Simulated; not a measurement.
TiCo3: a faulty run and its cure

Someone meant to compute TiCo3 with PBE, plane waves and PAW and wrote this input.

```yaml
crystal:
  lattice:
    - [3.614, 0.0, 0.0]
    - [0.0, 3.614, 0.0]
    - [0.0, 0.0, 3.614]
  atoms:
    - { symbol: Ti, position: [0.0, 0.0, 0.0], spin: -0.44 }
    - { symbol: Co, position: [0.0, 0.5, 0.5], spin: 1.23 }
    - { symbol: Co, position: [0.5, 0.0, 0.5], spin: 1.23 }
    - { symbol: Co, position: [0.5, 0.5, 0.0], spin: 1.23 }
basis:
  ecutwfc: 420
kpoints:
  mp_grid: { grid: [12, 12, 12] }
hamiltonian:
  xc: pbe
scf:
  occupations: { method: fermi_dirac, width: 0.8 }
output:
  forces: true
  stress: true
  eigenvalues: true
  populations: true
magnetization:
  spin_polarized: true
```

Command:

```bash
dft run input.yaml --threads 1 --pin off --max-ram 2560MiB --backend cpu --events-out ev --progress --plain --runs-dir out
```

From the log (HF is the Harris–Foulkes energy, dr2 the density residual in eV):

```text
Symmetry: 48 space group operations
Space group: Pm-3m (ITA 221), of the structure as read, at distance tolerance 3.6e-5 Å
k-points: 84 of 1728
Initial density: superposition of atomic densities
Starting moments: Σ|m| = 4.13 μB on 4 of 4 sites
SCF iter   1: HF=-17884.448890 eV  Δρ=1.60e-1 (↑1.60e-1 ↓6.00e-2) dr2=4.42e0  dr2_m=4.68e0  M=0.823 μB ∫|m|=0.996 μB
spin=Collinear: Kerker preconditioning applied to the charge; magnetization (m = ρ↑ − ρ↓) channel mixes plain (no charge-response kernel on spin).
SCF iter   2: HF=-17882.672436 eV  Δρ=8.12e-2 (↑8.12e-2 ↓7.77e-2) dr2=5.04e-1  dr2_m=2.62e0  M=0.712 μB ∫|m|=0.867 μB
SCF iter   3: HF=-17884.119535 eV  Δρ=4.48e-2 (↑4.48e-2 ↓4.08e-2) dr2=6.05e-2  dr2_m=7.78e-1  M=0.386 μB ∫|m|=0.496 μB
SCF iter   4: HF=-17884.702302 eV  Δρ=1.96e-2 (↑7.98e-3 ↓1.96e-2) dr2=2.73e-1  dr2_m=1.65e-2  M=0.062 μB ∫|m|=0.103 μB
   ...
SCF iter  11: HF=-17884.649612 eV  Δρ=1.22e-5 (↑1.22e-5 ↓7.81e-6) dr2=1.41e-7  dr2_m=2.12e-9  M=0.000 μB ∫|m|=0.000 μB
SCF iter  12: HF=-17884.649612 eV  Δρ=6.51e-7 (↑6.51e-7 ↓6.19e-7) dr2=8.14e-10  dr2_m=2.01e-11  M=0.000 μB ∫|m|=0.000 μB
SCF iter  13: F=-17884.649612 eV  HF=-17884.649612 eV  Δρ=1.55e-6 (↑1.52e-6 ↓1.55e-6) dr2=4.68e-9  dr2_m=1.76e-13  M=0.000 μB ∫|m|=0.000 μB
SCF 1 converged in 13 iterations: F = -17884.649612 eV  dr2 = 4.68e-9
WARN: the starting moments were not kept: the SCF closed with an absolute magnetisation of 7.9e-7 μB, where they sum to 4.13 μB in size (4 sites). That is at most 0.1 of that sum. Measured as dr2_m measures the in/out step, that magnetisation stands 1.8e-13 eV from none, at or under the dr2_threshold of 1.0e-7 eV: it is no larger than a step whose dr2_m would equal this threshold. The system may hold no moment …
SCF converged after 13 iterations
Magnetization: 0.0000 μB (31.5000 up, 31.5000 down)
Absolute magnetization: 0.0000 μB (∫|ρ↑−ρ↓|, with the PAW one-centre terms)
Per-site moments (μB) at R_I (Å): [(-2.1580e-7, 1.0541), (1.3300e-7, 1.0541), (1.3300e-7, 1.0541), (1.3300e-7, 1.0541)]
Free energy (F): -17884.649612 eV
E sigma→0 (E₀):  -17879.356842 eV
Entropy (-TS):   -10.585538 eV (-2646.385 meV/atom)
Fermi energy:    18.061259 eV
--- Forces (eV/Å), atoms counted from 1 ---
  atom   1  Ti    -0.00000000    -0.00000000     0.00000000
  atom   2  Co     0.00000000     0.00000000    -0.00000000
  atom   3  Co     0.00000000    -0.00000000    -0.00000000
  atom   4  Co     0.00000000    -0.00000000     0.00000000
--- Stress (GPa, compression-positive) ---
       15.873755      -0.000000       0.000000
        0.000000      15.873755       0.000000
        0.000000       0.000000      15.873755
  P = ⅓ Tr σ = 15.8738 GPa (158.738 kbar)
```

**Question.** The run finished without an error. What is wrong all the same?

**Answer.** The fault is a smearing that washes the moments out. A wide smearing acts like a high electronic temperature and shrinks the moments. The cure is a narrower smearing.

The change to the input (which also takes the starting moments of the reference run):

```diff
 crystal:
   atoms:
-    - { symbol: Ti, position: [0.0, 0.0, 0.0], spin: -0.44 }
-    - { symbol: Co, position: [0.0, 0.5, 0.5], spin: 1.23 }
-    - { symbol: Co, position: [0.5, 0.0, 0.5], spin: 1.23 }
-    - { symbol: Co, position: [0.5, 0.5, 0.0], spin: 1.23 }
+    - { symbol: Ti, position: [0.0, 0.0, 0.0], spin: -0.43 }
+    - { symbol: Co, position: [0.0, 0.5, 0.5], spin: 1.24 }
+    - { symbol: Co, position: [0.5, 0.0, 0.5], spin: 1.24 }
+    - { symbol: Co, position: [0.5, 0.5, 0.0], spin: 1.24 }
 scf:
-  occupations: { method: fermi_dirac, width: 0.8 }
+  occupations: { method: gaussian, width: 0.1 }
```

The mended run converges, with no gap, a pressure of -1.49 GPa. The faulty run's energy lay 48.4 meV per atom lower. That is no sign of a better state: at so wide a smearing even the energy extrapolated to zero width is off. The faulty run also carried warnings: seeded moment not kept.

The mended run took 71 s on 1 thread of Intel(R) Xeon(R) Processor @ 2.50GHz (Skylake/Cascade Lake), with other jobs on the host, peak memory 0.61 GiB.